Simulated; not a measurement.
The calculation used DFT PBE, scalar-relativistic, plane waves, PAW, and for the lanthanide a 4f-in-core norm-conserving potential. All cells share a 630 eV cutoff and Γ-centred k meshes spaced about 0.3 Å⁻¹ or finer (0.25 for metals, 2π included). No spin polarisation.

A is a structure of DyCu on record, a cell as deposited in COD. B is the lowest cell that a search over 21 trial structures found without seeing A, relaxed at this level.

A. Space group Pm-3m (No. 221), cubic, a = 3.460 Å. Dy has 8 Cu at 3.00 Å and 6 Dy at 3.46 Å; Cu has 8 Dy at 3.00 Å and 6 Cu at 3.46 Å.

B. Space group Pm-3m (No. 221), cubic, a = 3.462 Å. Dy is surrounded by 8 Cu at 3.00 Å and 6 Dy at 3.46 Å; around Cu lie 8 Dy at 3.00 Å and 6 Cu at 3.46 Å.

Question: Relax A in the same way. Is it the structure of B, and which is lower?

Answer: A relaxes into the same structure; its volume changes by 0.2 % to 20.75 Å³/atom. The two are level, and the search found it.

Some candidate types were left out of the draw beforehand, so a known form may be missing.

The lanthanide is trivalent by construction, without f bands, f moments or other valences.

Time and hardware: 3 of the runs behind this (PBE cell relaxation; inputs of 2 atoms) took 38 to 39 s of wall time each, on one thread of Arm Neoverse V2. Launch command: `dft run input.yaml --threads 1 --pin off --max-ram 2816MiB --backend cpu --events-out ev --progress --plain --runs-dir out`. The hosts were shared with other jobs. The program was a development build.
